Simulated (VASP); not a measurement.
A run of VASP 6.6.1:

File INCAR:

```
PREC = Accurate ; ENCUT = 520
EDIFF = 1E-8 ; ISMEAR = -1
SIGMA = 0.03 ; LREAL = F
LASPH = T ; NELM = 60
ALGO = Fast ; ISIF = 2
LWAVE = F ; LCHARG = F
LEFG = T ; NBANDS = 16
```

KPOINTS

```
regular mesh
0
Gamma
  9 9 9
```

The input POSCAR:

```
AgI
1.0
    0.0000000000      3.0220689902      3.0220689902
    3.0220689902      0.0000000000      3.0220689902
    3.0220689902      3.0220689902      0.0000000000
Ag I
1 1
Direct
    0.0000000000      0.0000000000      0.0000000000
    0.5000000000      0.5000000000      0.5000000000
```

Potentials or basis: VASP PAW LDA potentials, release 64 (Ag, I).

Run with:

```console
$ cat potpaw_LDA.64/Ag/POTCAR potpaw_LDA.64/I/POTCAR > POTCAR
$ mpirun -np 1 vasp_std > vasp.out
```

Hardware: 1 thread of Intel(R) Xeon(R) 6975P-C (Granite Rapids), on a shared host.

Estimate the wall time of this run.

Run time: 16 s on 1 thread of Intel(R) Xeon(R) 6975P-C (Granite Rapids), on a shared host, peak memory 0.16 GiB. Counts: scf iterations 14, k points 35.
